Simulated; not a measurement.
**NbN (P6_3/mmc): one cell under locks on the spin (series 2)**

Aim: hold or release the moments of NbN (P6_3/mmc) in several ways at one fixed cell, and compare the energies. Cell and atoms stay fixed.

Method: DFT LDA+U (U_eff = 6 eV on Nb d), plane waves, PAW.

1 further run of the same task is left out (it didn't finish).

**1. Starting point**

It takes space group P6_3/mmc (No. 194, hexagonal). The conventional cell has a = 2.967 Å, b = 2.967 Å, c = 5.538 Å, α = 90.00°, β = 90.00°, γ = 120.00°. Around Nb (site symmetry -6m2) lie 6 N at 2.20 Å. Around N (site symmetry -3m) lie 6 Nb at 2.20 Å.

Coordinates:

```xyz
4
Lattice="2.9670 0.0000 0.0000 -1.4835 2.5695 0.0000 0.0000 0.0000 5.5380" Properties=species:S:1:pos:R:3 pbc="T T T"
Nb    0.0000    1.7130    1.3845
Nb    1.4835    0.8565    4.1535
N     0.0000    0.0000    0.0000
N     0.0000    0.0000    2.7690
```

The runs: ferrimagnetic site moments held at first, then free; antiferromagnetic start, free; total moment locked, 4.00 μB per cell; antiferromagnetic site moments held at first, then free; ferrimagnetic site moments held; ferromagnetic start, free, default search.

An earlier series on this cell reached its lowest free state from «ferromagnetic start, free, natural orbitals of the symmetric run filled by rank», perhaps among other starts (it ended without moments).

**2. Ferrimagnetic site moments held at first, then free**

Input file input.yaml:

```yaml
crystal:
  lattice:
    - [2.9670017, 0.0, 0.0]
    - [-1.48350085, 2.56949885, 0.0]
    - [0.0, 0.0, 5.53800106]
  atoms:
    - { symbol: Nb, position: [0.3333333333, 0.6666666667, 0.25], spin: 2.0 }
    - { symbol: Nb, position: [0.6666666667, 0.3333333333, 0.75], spin: -0.8 }
    - { symbol: "N", position: [0.0, 0.0, 0.0] }
    - { symbol: "N", position: [0.0, 0.0, 0.5] }
basis:
  ecutwfc: 420
  ecutrho_ratio: 4
kpoints:
  mp_grid: { grid: [7, 7, 4] }
hamiltonian:
  xc: lda
  hubbard:
    sites: [{ site: 0, l: d, u_eff: 6.0 }, { site: 1, l: d, u_eff: 6.0 }]
scf:
  occupations: { method: gaussian, width: 0.05 }
  lower_state_search: "off"
  max_iter: 150
output:
  forces: true
  stress: true
  eigenvalues: true
  populations: true
  hubbard: { sites: [{ site: 0, l: d }, { site: 1, l: d }] }
magnetization:
  spin_polarized: true
  spin_locking: { lock_spins: true, n_iters: 12 }
```

The lock is temporary (n_iters 12) and is released on the way.

The run is started by

```sh
$ dft run input.yaml --threads 2 --pin off --max-ram 3072MiB --backend cpu --events-out ev --progress --plain --runs-dir out
```

The program printed (excerpt; [...] marks lines left out):

```text
Warning: output.stress: scf.convergence.dr2_threshold = 1e-7 eV (the SCF's general default) is looser than the 4e-10 eV advised for a printed stress (1e-10 eV for each atom of the cell: 4). What an SCF threshold leaves in a stress goes as its square root, and in the free energy as the [...]
Warning: RAYON_NUM_THREADS=2 ignored (pool sized by the plan → 2); use --threads N
Nb: projections on atomic orbitals take those of the free atom [Ar 3d10] 4s2 4p6 4d4 5s1, of charge +0.00 (hamiltonian.pseudopotentials.projection_atoms); the dataset's partial waves leave at most 4.9e-6 of an orbital's norm unspanned inside its sphere
N: projections on atomic orbitals take those of the free atom [He] 2s2 2p3, of charge +0.00 (hamiltonian.pseudopotentials.projection_atoms); the dataset's partial waves leave at most 9.3e-9 of an orbital's norm unspanned inside its sphere
[...]
     0     Nb     12.2744     0.0184
     1     Nb     12.2744     0.0184
     2      N      5.6498    -0.0037
     3      N      5.6498    -0.0037
  spilling = 0.004211 (of n_electrons = 36.000000)
--- Occupation matrices: 2 shells (run DFT+U table (all-electron-ortho-atomic); ε = 2.04e-4) ---
  Nb0 d_4D: site group D3h (-6m2)
  Nb0 d_4D up     Tr n = 1.9490  λ = 0.263 0.263 0.433 0.433 0.557  [2× xz 0.50 E''(1.00) | 2× x2-y2 0.50 E'(1.00) | z2 1.00 A1'(1.00)]
  Nb0 d_4D dn     Tr n = 1.9308  λ = 0.262 0.262 0.419 0.419 0.569  [2× xz 0.50 E''(1.00) | 2× x2-y2 0.50 E'(1.00) | z2 1.00 A1'(1.00)]
  Nb1 d_4D: site group D3h (-6m2)
  Nb1 d_4D up     Tr n = 1.9490  λ = 0.263 0.263 0.433 0.433 0.557  [2× xz 0.50 E''(1.00) | 2× x2-y2 0.50 E'(1.00) | z2 1.00 A1'(1.00)]
  Nb1 d_4D dn     Tr n = 1.9308  λ = 0.262 0.262 0.419 0.419 0.569  [2× xz 0.50 E''(1.00) | 2× x2-y2 0.50 E'(1.00) | z2 1.00 A1'(1.00)]
  Tr n, λ and their labels are of the run-group-symmetrised matrices; stabiliser: 24 of 48 elements of G0×{1,Θ} (closed), max defect 2.2e-6 at τ = 4.3e-5
```

Wall time 13 s (2 threads of Arm Neoverse V1, shared host); peak memory 0.34 GiB.

End state: no gap, pressure -3.9 GPa, no moment over 0.05 μB in any sphere, largest force component 0.00 eV/Å, 12 symmetry operations imposed.

How the shells are filled (orbitals counted by the eigenvalues of the occupation matrices):

```csv
shell,channel,electrons,over 0.8,0.2 to 0.8,under 0.2
Nb 4d (atom 1),up,1.95,0,5,0
Nb 4d (atom 1),down,1.93,0,5,0
```

**3. Antiferromagnetic start, free**

Input file input.yaml:

```yaml
crystal:
  lattice:
    - [2.9670017, 0.0, 0.0]
    - [-1.48350085, 2.56949885, 0.0]
    - [0.0, 0.0, 5.53800106]
  atoms:
    - { symbol: Nb, position: [0.3333333333, 0.6666666667, 0.25], spin: 2.0 }
    - { symbol: Nb, position: [0.6666666667, 0.3333333333, 0.75], spin: -2.0 }
    - { symbol: "N", position: [0.0, 0.0, 0.0] }
    - { symbol: "N", position: [0.0, 0.0, 0.5] }
basis:
  ecutwfc: 420
  ecutrho_ratio: 4
kpoints:
  mp_grid: { grid: [7, 7, 4] }
hamiltonian:
  xc: lda
  hubbard:
    sites:
      - { site: 0, l: d, u_eff: 6.0, starting_ns: [{ spin: up, occupation_matrix: s0up }, { spin: down, occupation_matrix: s0down }] }
      - { site: 1, l: d, u_eff: 6.0, starting_ns: [{ spin: up, occupation_matrix: s1up }, { spin: down, occupation_matrix: s1down }] }
    occupation_matrices:
      s0up:
        matrix:
          - [0.97, 0.0, 0.0, 0.0, 0.0]
          - [0.0, 0.02, 0.0, 0.0, 0.0]
          - [0.0, 0.0, 0.02, 0.0, 0.0]
          - [0.0, 0.0, 0.0, 0.02, 0.0]
          - [0.0, 0.0, 0.0, 0.0, 0.97]
      s0down:
        matrix:
          - [0.02, 0.0, 0.0, 0.0, 0.0]
          - [0.0, 0.02, 0.0, 0.0, 0.0]
          - [0.0, 0.0, 0.02, 0.0, 0.0]
          - [0.0, 0.0, 0.0, 0.02, 0.0]
          - [0.0, 0.0, 0.0, 0.0, 0.02]
      s1up:
        matrix:
          - [0.02, 0.0, 0.0, 0.0, 0.0]
          - [0.0, 0.02, 0.0, 0.0, 0.0]
          - [0.0, 0.0, 0.02, 0.0, 0.0]
          - [0.0, 0.0, 0.0, 0.02, 0.0]
          - [0.0, 0.0, 0.0, 0.0, 0.02]
      s1down:
        matrix:
          - [0.97, 0.0, 0.0, 0.0, 0.0]
          - [0.0, 0.02, 0.0, 0.0, 0.0]
          - [0.0, 0.0, 0.02, 0.0, 0.0]
          - [0.0, 0.0, 0.0, 0.02, 0.0]
          - [0.0, 0.0, 0.0, 0.0, 0.97]
    ns_hold: { iters: 8 }
scf:
  occupations: { method: gaussian, width: 0.05 }
  lower_state_search: "off"
  max_iter: 150
output:
  forces: true
  stress: true
  eigenvalues: true
  populations: true
  hubbard: { sites: [{ site: 0, l: d }, { site: 1, l: d }] }
  write_density: true
  write_potential: true
  elf: true
  volumetric_format: npy
magnetization:
  spin_polarized: true
```

The typed matrices put 0.97 on the chosen orbitals and 0.02 on the others, and are held for 8 cycles.

The run is started by

```sh
$ dft run input.yaml --threads 2 --pin off --max-ram 3072MiB --backend cpu --events-out ev --progress --plain --runs-dir out
```

The program printed (excerpt; [...] marks lines left out):

```text
Warning: crystal.symmetry: narrowed to the stabiliser of the occupation matrices — unitary ops 12 → 4, anti-unitary 12 → 4; lowered by the specified shells (site 0, l: d), (site 1, l: d); largest admitted image defect 4.4e-16, smallest excluded 7.1e-1 — at a splitting's scale: the group [...]
Warning: RAYON_NUM_THREADS=2 ignored (pool sized by the plan → 2); use --threads N
Nb: projections on atomic orbitals take those of the free atom [Ar 3d10] 4s2 4p6 4d4 5s1, of charge +0.00 (hamiltonian.pseudopotentials.projection_atoms); the dataset's partial waves leave at most 4.9e-6 of an orbital's norm unspanned inside its sphere
N: projections on atomic orbitals take those of the free atom [He] 2s2 2p3, of charge +0.00 (hamiltonian.pseudopotentials.projection_atoms); the dataset's partial waves leave at most 9.3e-9 of an orbital's norm unspanned inside its sphere
[...]
WARN: the starting moments were not kept: the SCF closed with an absolute magnetisation of 3.5e-5 μB, where they sum to 4 μB in size (2 sites). That is at most 0.1 of that sum. Measured as dr2_m measures the in/out step, that magnetisation stands 2.4e-10 eV from none, at or under the [...]
WARN: hamiltonian.hubbard: on 4 of 4 specified blocks the occupation matrix of this SCF's result fails the test of the specified filling. At site 0 ↑ (sites count from 0 in the list of atoms of the cell that this SCF solves) the least filled combination of the orbitals specified full has [...]
  specified occupation → Nb0 d_4D up: matrix, ‖Δ‖_F = 0.8625, Tr Δ = +0.0601, displaced = 0.9209, d_λ = 0.8625; orbital distance = 0.7071
  specified occupation → Nb0 d_4D dn: matrix, ‖Δ‖_F = 0.8615, Tr Δ = -1.8399, displaced = 0.9199, d_λ = 0.8615; orbital distance = 0.0000
  Nb1 d_4D: site group D3h (-6m2)
  Nb1 d_4D up     Tr n = 1.9399  λ = 0.263 0.263 0.426 0.426 0.563  [2× xz 0.50 E''(1.00) | 2× x2-y2 0.50 E'(1.00) | z2 1.00 A1'(1.00)]
  Nb1 d_4D dn     Tr n = 1.9399  λ = 0.263 0.263 0.426 0.426 0.563  [2× xz 0.50 E''(1.00) | 2× x2-y2 0.50 E'(1.00) | z2 1.00 A1'(1.00)]
  specified occupation → Nb1 d_4D up: matrix, ‖Δ‖_F = 0.8615, Tr Δ = -1.8399, displaced = 0.9199, d_λ = 0.8615; orbital distance = 0.0000
  specified occupation → Nb1 d_4D dn: matrix, ‖Δ‖_F = 0.8625, Tr Δ = +0.0601, displaced = 0.9209, d_λ = 0.8625; orbital distance = 0.7071
  Tr n, λ and their labels are of the run-group-symmetrised matrices; stabiliser: 48 of 48 elements of G0×{1,Θ} (closed), max defect 2.7e-5 at τ = 1.4e-4
```

It took 22 s on 2 threads of Arm Neoverse V1, shared host; peak memory 0.42 GiB.

End state: no gap, pressure -3.9 GPa, no moment over 0.05 μB in any sphere, largest force component 0.00 eV/Å, 4 symmetry operations imposed. The program reports that the typed filling wasn't kept.

How the shells are filled (orbitals counted by the eigenvalues of the occupation matrices):

```csv
shell,channel,electrons,over 0.8,0.2 to 0.8,under 0.2
Nb 4d (atom 1),up,1.94,0,5,0
Nb 4d (atom 1),down,1.94,0,5,0
```

Density in a lattice plane of the grid's cell (edges 2.97 and 5.54 Å, at 0.000 of the third edge), which holds N.

Values in e/Å³, 12 rows by 6 columns:
```
2.59 1.32 0.37 0.23 0.38 1.32
0.59 0.46 0.45 0.62 0.45 0.46
0.24 0.29 0.69 1.26 0.69 0.29
0.59 0.46 0.45 0.62 0.45 0.46
2.59 1.32 0.37 0.23 0.38 1.32
3.55 2.30 0.44 0.20 0.44 2.30
2.59 1.32 0.38 0.23 0.37 1.32
0.59 0.46 0.45 0.62 0.45 0.46
0.24 0.29 0.69 1.26 0.69 0.29
0.59 0.46 0.45 0.62 0.45 0.46
2.59 1.32 0.38 0.23 0.37 1.32
3.55 2.30 0.44 0.20 0.44 2.30
```
Columns run along the first of these edges and rows up along the second, over one cell in 6 and 12 even steps from the bottom left corner. Atoms in the plane (fractional): N at (0.00, 0.00), N at (0.00, 0.50).

ELF in the same plane.

Ten even steps from ' ' (0.00) to '@' (0.79):
```
==##@@@@++::..::++@@@@##
@@@@@@##::..  ..::**@@@@
%%%%**--....::....--**%%
==--::::--==++==--::::--
......::==**##**==::....
==--::::--==++==--::::--
%%%%**--....::....--**%%
@@@@@@##::..  ..::**@@@@
==##@@@@++::..::++@@@@##
  --%%@@##--..--##@@%%--
==##@@@@++::..::++@@@@##
@@@@@@**::..  ..::##@@@@
%%%%**--....::....--**%%
==--::::--==++==--::::--
......::==**##**==::....
==--::::--==++==--::::--
%%%%**--....::....--**%%
@@@@@@**::..  ..::##@@@@
==##@@@@++::..::++@@@@##
  --%%@@##--..--##@@%%--
```
Columns run along the first of these edges and rows up along the second, over one cell in 12 and 20 even steps from the bottom left corner. Atoms in the plane (fractional): N at (0.00, 0.00), N at (0.00, 0.50).

Both are smooth fields of the valence electrons: close to the nuclei they are not physical.

Maxima of ELF outside the ion cores: 0.81 in the shell around N, 0.7 Å from N; 0.67 between the atoms, 1.7 Å from Nb.

ELF in the plane through atom 1 (Nb) and two of its nearest N neighbours, 7.2 Å on a side, that atom in the middle and its first bond to the right.

Ten even steps from ' ' (0.04) to '@' (0.83):
```
##%%##--..++%%@@@@%%++....--**##%%**::....  ..##@@
  ..........--====::....::----::::........  ..####
  ........::----::..::++%%@@@@%%**--....::::::##%%
..      ::==****==::==%%%%====%%@@++::--++**==--==
--==--::::++****==::++@@%%--::%%@@++::==**##++::  
@@@@%%%%##------....--##@@@@@@@@**::::--====::....
@@++--####::  ........::--==++==::....----::......
%%##++%%%%::  ......++****==::....==##%%%%##==..::
++##%%%%++......  --%%@@##%%%%::--%%@@####@@##::++
::::::::......    --%%**  **%%--==@@##..--%%%%::++
@@@@##++::....::::==%%%%##@@%%----%%%%##%%@@##..==
==**@@%%==::--**++====++****++..::++##%%%%**--....
::==@@%%==--++####==..    ........::----::....::==
@@@@@@++::::--==--::..............--==--::..--##@@
++++==....::----::........    ..--**##++----**@@##
--......==##%%%%**--..--++++==----++**==::--**@@##
%%**..==%%%%##%%@@++::##@@%%%%@@++::::::....==##@@
####::**@@++  ++@@**::####::==%%++..  ........::::
@@##::++@@%%**%%@@++..**%%##%%@@++    ....--##%%##
```
Atoms in the plane (Å from the middle): Nb (-3.1, 1.1), Nb (0.0, 0.0), Nb (0.4, -3.2), N (0.5, 2.2), N (2.2, 0.0), N (-3.5, -1.1), N (-1.8, -3.2).

[end of part 1 of 3]
